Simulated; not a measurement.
Relaxed bulk SnS:

```cif
data_structure
_symmetry_space_group_name_H-M 'Cmcm'
_symmetry_Int_Tables_number 63
_cell_length_a 4.0847
_cell_length_b 11.8210
_cell_length_c 4.0883
_cell_angle_alpha 90.000
_cell_angle_beta 90.000
_cell_angle_gamma 90.000
_cell_volume 197.40
loop_
_atom_site_label
_atom_site_type_symbol
_atom_site_symmetry_multiplicity
_atom_site_Wyckoff_symbol
_atom_site_fract_x
_atom_site_fract_y
_atom_site_fract_z
_atom_site_occupancy
Sn1 Sn 4 c 0.50000 0.62781 0.25000 1
S1 S 4 c 0.50000 0.84526 0.25000 1
```

Miller indices refer to the conventional cell of Cmcm (No. 63), a = 4.085 Å, b = 11.821 Å, c = 4.088 Å, α = 90.00°, β = 90.00°, γ = 90.00°. The bulk's gap is 0.47 eV.

The (010) slab of 8 planes, 9.6 Å thick with 15 Å of vacuum as cut; outer planes S (top) and S (bottom).

The calculation used DFT r2SCAN, scalar-relativistic, plane waves, PAW. Plane waves to 500 eV, a k mesh through Γ of 9×9×1 on the computed 8-atom cell and Gaussian smearing (0.05 eV); no spin polarisation. A dipole correction removes the field between periodic images along c.

With the atoms at the bulk's places:

| Property | Result |
| --- | --- |
| Surface energy (mean of both faces) | 0.93 J/m² |
| Gap of the slab on the mesh | 0.22 eV |

Q: What changes when all atoms relax within this surface cell and its symmetry?

A: The energy falls by 0.010 J/m² a face, and the largest move is 0.16 Å.

```yaml
Surface_energy_mean_of_both_faces: 0.92 J/m²
Gap_of_the_slab_on_the_mesh: 0.18 eV
```

| plane (bottom to top) | atoms | spacing to next, bulk (Å) | relaxed (Å) | change (%) |
| --- | --- | --- | --- | --- |
| 1 | S | 0.318 | 0.409 | +28.4 |
| 2 | Sn | 3.022 | 2.855 | -5.5 |
| 3 | Sn | 0.318 | 0.318 | -0.2 |
| 4 | S | 2.252 | 2.269 | +0.7 |
| 5 | S | 0.318 | 0.318 | -0.2 |
| 6 | Sn | 3.022 | 2.855 | -5.5 |
| 7 | Sn | 0.318 | 0.409 | +28.4 |
| 8 | S |  |  |  |

An odd mesh misses points on the zone edge, so a gap read on it can be too wide. Gaps are read on the k points sampled, so a band crossing between them can be missed.

The reference crystal is a form of SnS, which isn't its usual structure.

Wall time of the runs, where recorded: r2SCAN single point (8 atoms), 67 s; r2SCAN cell relaxation (4 atoms), 81 s; r2SCAN relaxation (8 atoms), 5.4 min. They ran on one thread (processor not recorded). The times give a sense of scale, and aren't a controlled comparison. The program was a development build.
